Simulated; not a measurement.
ScHg under pressure: fit and missing row

ScHg, Pm-3m, a = 3.499 Å. The structure is a COD entry; whether it is the stable form wasn't checked. The program: r2SCAN, PAW, 500 eV, Γ-centred 12×12×12 mesh on 2 atoms, Gaussian smearing 0.10 eV; no spin polarisation. Cell and atoms are relaxed at each pressure, and no other structure is tried, so the rows at high pressure may lie past a change of phase.

```
V (Å³/atom) P (GPa)
          ?    60.05
     17.291    29.98
     18.817    14.99
     19.811     8.00
     20.729     3.00
     21.413    -0.03
     22.229    -3.01
```

**Question.** Take V0 = 21.413 Å³/atom, count pressures from its P0 = -0.03 GPa, fit the third-order Birch–Murnaghan form to the other rows, and predict the missing volume.

**Answer.** With the Eulerian strain f = ½[(V0/V)^(2/3) − 1] and y = (P − P0)/[3f(1 + 2f)^(5/2)], the form is the line y = B0 + 1.5 B0 (B0′ − 4) f. Rows (f, y): 0.07660, 91.4; 0.04499, 89.7; 0.02660, 88.4; 0.01094, 87.5; -0.01231, 85.9. Means f = 0.02936, y = 88.580; Σ(Δf)² = 0.004559, ΣΔfΔy = 0.2828; the slope is their ratio. y = 86.76 + 62.03 f GPa, so B0 = 86.8 GPa and B0′ = 4 + 2 × (62.03)/(3 × 86.76) = 4.48. P = 60.05 GPa is met at f = 0.12264 (y = 94.37), so V = V0 (1 + 2f)^(−3/2) = 15.409 Å³/atom. The run gave 15.365 Å³/atom, so the fit is 0.044 Å³/atom too high, 0.64 % of the span of the series, against an rms of 0.002 Å³/atom on the fitted rows. The row lies outside the fitted range. A fourth-order term fitted to the same rows gives P = 60.53 GPa at this row's volume (the line 60.97, the run 60.05), which recovers part of the miss.

The mesh isn't the same in all rows (12×12×12, 14×14×14). Spin–orbit coupling is left out, which can shift energies with elements as heavy as these.

Cost: 7 of the runs behind this (inputs of 2 atoms) took 37 to 44 s of wall time each (median 38 s), on one thread of Arm Neoverse V1 or Arm Neoverse V2. Of these: r2SCAN cell relaxation, 38 s. Launch command: `dft run input.yaml --threads 1 --pin off --max-ram 2560MiB --backend cpu --events-out ev --progress --plain --runs-dir out`. The hosts were shared with other jobs. The program was a development build.
